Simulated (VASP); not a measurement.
Crystal: LaBi.

```xyz
2
Lattice="0.0000 3.2825 3.2825 3.2825 0.0000 3.2825 3.2825 3.2825 0.0000" Properties=species:S:1:pos:R:3 pbc="T T T"
La    0.0000    0.0000    0.0000
Bi    3.2825    3.2825    3.2825
```

| Item | Value |
| --- | --- |
| Program | VASP 6.6.1 |
| Task | relaxation of cell and atoms |
| Functional | PBE |
| Potentials or basis | VASP PAW PBE potentials, release 64 (La, Bi) |
| Cutoff | 300 eV |
| k mesh | 5 × 5 × 5 |
| Occupations | methfessel-paxton, width 0.1 eV |
| Spin | no spin polarisation |

At the start: pressure 2.3 GPa; volume 35.37 Å³/atom.

Problem. Where does the relaxation end?

Solution. Over 3 steps the energy falls by 10.9 meV/atom and the volume is 36.95 Å³/atom (+4.5 %); space group Fm-3m (No. 225, to 0.05 Å).

The path:
```csv
step,energy change (eV),largest force (eV/Å),pressure (GPa),volume (Å³)
1,0.0000,0.0000,2.28,70.74
2,-0.0128,0.0000,-1.32,76.02
3,-0.0219,0.0000,-0.01,73.90
```

Final structure:
```
La Bi
1.0
     0.00000    3.33067    3.33067
     3.33067    0.00000    3.33067
     3.33067    3.33067    0.00000
La Bi
1 1
Direct
  0.00000 0.00000 0.00000
  0.50000 0.50000 0.50000
```

Cost: the PBE cell relaxation behind this (2 atoms in its input) took 20 s (wall time) on one MPI rank of AMD EPYC 7R13 (Zen 3). Launch command: `mpirun -np 1 vasp_std > vasp.out`. The host was shared with other jobs.
